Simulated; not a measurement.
**AlCr2C (P6_3/mmc): equation of state**

An exercise on one series of results from a longer session: the logs are not shown, and one member is left open.

Program: an electronic-structure code. Level of theory: DFT PBE, scalar-relativistic, plane waves, PAW. These are calculated values, not measurements.

### The starting structure

Symmetry: P6_3/mmc, No. 194, hexagonal system. Conventional cell: a = 2.841 Å, b = 2.841 Å, c = 12.701 Å, α = 90.00°, β = 90.00°, γ = 120.00°. Al (site symmetry -6m2) has 6 Cr at 2.67 Å and 6 Al at 2.84 Å as nearest neighbours. Cr (site symmetry 3m) is surrounded by 3 C at 1.96 Å. C (site symmetry -3m) has 6 Cr at 1.96 Å as nearest neighbours.

Structure file:

```xyz
8
Lattice="2.8406 0.0000 0.0000 -1.4203 2.4600 0.0000 0.0000 0.0000 12.7005" Properties=species:S:1:pos:R:3 pbc="T T T"
Al    1.4203    0.8200    3.1751
Al    0.0000    1.6400    9.5254
Cr    0.0000    1.6400    5.2798
Cr    1.4203    0.8200   11.6301
Cr    1.4203    0.8200    7.4207
Cr    0.0000    1.6400    1.0704
C     0.0000    0.0000    6.3503
C     0.0000    0.0000    0.0000
```

This cell comes from an earlier session at PBE: 11.094 Å³/atom at 0.00 GPa, on a 14×14×4 mesh.

Volume factors to run: 0.980, 1.020, 0.960, 1.040.

Set-up of the first run:

The input, input.yaml:

```yaml
crystal:
  lattice:
    - [2.8214899921, 0.0, 0.0]
    - [-1.4107449961, 2.4434820097, 0.0]
    - [0.0, 0.0, 12.6153021864]
  atoms:
    - { symbol: Al, position: [0.6666666667, 0.3333333333, 0.25] }
    - { symbol: Al, position: [0.3333333333, 0.6666666667, 0.75] }
    - { symbol: Cr, position: [0.3333333333, 0.6666666667, 0.4157176941] }
    - { symbol: Cr, position: [0.6666666667, 0.3333333333, 0.9157176941] }
    - { symbol: Cr, position: [0.6666666667, 0.3333333333, 0.5842823059] }
    - { symbol: Cr, position: [0.3333333333, 0.6666666667, 0.0842823059] }
    - { symbol: C, position: [0.0, 0.0, 0.5] }
    - { symbol: C, position: [0.0, 0.0, 0.0] }
basis:
  ecutwfc: 420
  ecutrho_ratio: 4
kpoints:
  mp_grid: { grid: [14, 14, 4] }
hamiltonian:
  xc: pbe
scf:
  occupations: { method: gaussian, width: 0.05 }
output:
  forces: true
  stress: true
  eigenvalues: true
relax:
  f_tol: 0.01
  max_steps: 40
  cell: { stress_tol: 0.1, fix: [volume] }
```

Command:

```sh
> dft run input.yaml --threads 2 --pin off --max-ram 5120MiB --backend cpu --events-out ev --progress --plain --runs-dir out
```

Steps of the session up to this table: Volume × 0.980; Scaling the volume by 1.020; Scaling the volume by 0.960; Volume × 1.040.

One table of the session follows, with a row left open; its other results are not shown here.

It belongs to the step «The fit». 

```
volume (Å³/atom)  energy (meV/atom)  pressure (GPa)
          10.650              11.03            8.33
          10.872               2.64            3.94
          11.094               0.00            0.00
          11.315                  ?               ?
          11.537               9.58           -6.68
```

**Question.** Estimate the row for volume (Å³/atom) = 11.315.

Worked estimate for «energy (meV/atom)». A straight line through the neighbours (11.094, 0.00) and (11.537, 9.58) gives 0.00 + (9.58 − 0.00) × (11.315 − 11.094) / (11.537 − 11.094) = 4.78; a parabola fitted to 3 rows on both sides gives 2.31.

The run gave: energy (meV/atom): 2.49; pressure (GPa): -3.52. In «energy (meV/atom)» the line misses by +2.29 and the parabola by -0.18.

Wall time of the runs with 8 atoms in the input, where recorded: PBE fixed-volume relaxation (4 runs), 57 to 61 s each; PBE single point, 2.7 min. They ran on 2 threads of Intel Xeon at 2.5 GHz (Skylake/Cascade Lake). Each time covers all that its run computed. The hosts were shared with other jobs. The program was a development build.
